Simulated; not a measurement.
CuO:

```
Cu O
1.0
     1.99097   -2.15355    0.00000
     1.99097    2.15355    0.00000
     0.00000    0.00000    5.15593
Cu O
2 2
Direct
  0.50000 0.00000 0.00000
  0.00000 0.50000 0.50000
  0.50000 0.50000 0.25000
  0.50000 0.50000 0.75000
```

Measurements of this composition are mostly on another form, of space group No. 15.

* Program: an electronic-structure code
* Task: relaxation of cell and atoms
* Functional: PBE
* Potentials or basis: built-in PAW
* Cutoff: 420 eV (not typed: the program's choice for these potentials)
* k mesh: 9 × 9 × 5
* Occupations: fermi-dirac, width 0.05 eV
* Spin: no spin polarisation

At the start: volume 11.05 Å³/atom.

**Question.** Where does the relaxation end?

**Answer.** It ends after 11 steps and the volume is 11.20 Å³/atom (+1.3 %); space group P4_2/mmc (No. 131, to 0.05 Å).

Step by step:
```
step  energy change (eV)  largest force (eV/Å)  volume (Å³)
   1              0.0000                0.0000        44.21
   2             -0.0026                0.0000        44.49
   3             -0.0043                0.0000        44.83
   4             -0.0048                0.0000        44.74
   5             -0.0048                0.0000        44.74
   6             -0.0086                0.0000        44.74
   7             -0.0089                0.0000        44.79
   8             -0.0089                0.0000        44.80
   9             -0.0094                0.0000        44.80
  10             -0.0094                0.0000        44.80
  11             -0.0095                0.0000        44.80
```

Final structure:
```
Cu O
1.0
     2.08317   -2.08862    0.00000
     2.08317    2.08862    0.00000
     0.00000    0.00000    5.14853
Cu O
2 2
Cartesian
  1.0416 -1.0443 0.0000
  1.0416 1.0443 2.5743
  2.0832 0.0000 1.2871
  2.0832 0.0000 3.8614
```

Caveat: the plane-wave basis is chosen anew once the cell has moved, so the energies of steps on either side of that aren't comparable; the pressure holds a Pulay correction of +0.6 GPa for the finite cutoff; the run has no spin polarisation.

Time and hardware: the PBE cell relaxation behind this (4 atoms in its input) needed 2.2 min on 2 threads of Intel Xeon at 2.5 GHz (Skylake/Cascade Lake), with a peak memory of 0.42 GiB. Command: `dft run input.yaml --threads 2 --pin off --max-ram 5632MiB --backend cpu --events-out ev --progress --plain --runs-dir out`. The host was shared, and the program was a development build.
